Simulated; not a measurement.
MoPbO4 (Wulfenite):

```xyz
12
Lattice="-2.7156 2.7156 6.0533 2.7156 -2.7156 6.0533 2.7156 2.7156 -6.0533" Properties=species:S:1:pos:R:3 pbc="T T T"
Pb    0.0000    0.0000    0.0000
Pb    0.0000    2.7156    3.0266
Mo    0.0000    0.0000    6.0533
Mo    2.7156    0.0000    3.0266
O     3.4575    1.2774    4.0085
O     1.2774   -0.7419    7.0351
O     1.9737   -1.2774    4.0085
O     1.4382    3.4575    0.9818
O     1.9737    1.4382   -0.9818
O     1.4382    0.7419    2.0448
O     0.7419    1.2774    5.0714
O     3.9930   -0.7419    2.0448
```

* Program: an electronic-structure code
* Task: single point
* Functional: PBEsol
* Potentials or basis: built-in PAW
* Cutoff: 420 eV (not typed: the program's choice for these potentials)
* k mesh: 7 × 7 × 7
* Occupations: fermi-dirac, width 0.05 eV
* Spin: no spin polarisation

On this cell: pressure 0.0 GPa; largest force 0.188 eV/Å; band gap on the k mesh 2.72 eV, indirect (least direct gap 2.85 eV).

The same run follows on a disturbed copy (atoms moved at random, drawn with an rms of 0.05 Å):

```
Pb Mo O
1.0
    -2.71560    2.71560    6.05325
     2.71560   -2.71560    6.05325
     2.71560    2.71560   -6.05325
Pb Mo O
2 2 8
Direct
  0.00722 0.00556 0.00963
  0.74573 0.23454 0.48051
  0.51624 0.50710 0.01161
  0.26143 0.75071 0.50626
  0.55843 0.96112 0.86160
  0.43968 0.80327 0.08090
  0.08994 0.70073 0.12440
  0.70832 0.35258 0.89478
  0.18382 0.28521 0.62295
  0.30651 0.43207 0.39764
  0.65187 0.55345 0.36618
  0.02602 0.90299 0.59329
```

Problem. What does the disturbed cell give?

Solution. The energy moves by +54.5 meV/atom; pressure 3.2 GPa; largest force 5.671 eV/Å; band gap on the k mesh 2.73 eV, indirect (least direct gap 2.86 eV).

Forces on the atoms (eV/Å):
```
Pb  -0.099  0.308 -0.066
Pb   0.295  0.530  0.332
Mo  -0.292 -3.004 -3.900
Mo  -0.897 -5.128 -2.249
O    1.521  2.724  2.128
O    2.137 -0.988  1.684
O    0.226  0.937 -0.511
O   -2.681  1.712  2.018
O    0.325  0.950  0.547
O   -0.287  0.236 -0.011
O    0.566  1.072 -0.611
O   -0.813  0.651  0.638
```

Stress tensor (GPa, compression positive):
```
 4.74 -1.19  1.11
-1.19  2.15  0.69
 1.11  0.69  2.66
```

Caveats: odd divisions of the mesh miss points on the zone boundary, where band edges often lie, so the gap on the mesh can be too wide; spin-orbit coupling is left out, which as a rule narrows the gap of such compounds by several tenths of an eV; the PAW data sets come from PBE, with cores solved anew for the run's functional, which leaves a small shift of forces and pressure.

A k mesh can miss the band edges.

Of two timed runs behind this (PBEsol single point; inputs of 12 atoms), the shorter needed 9.2 s of wall time and the longer 56 s, on 4 threads of Arm Neoverse V2. Launch command: `dft run input.yaml --threads 4 --pin off --max-ram 11264MiB --backend cpu --events-out ev --progress --plain --runs-dir out`. The hosts were shared with other jobs. The program was a development build.
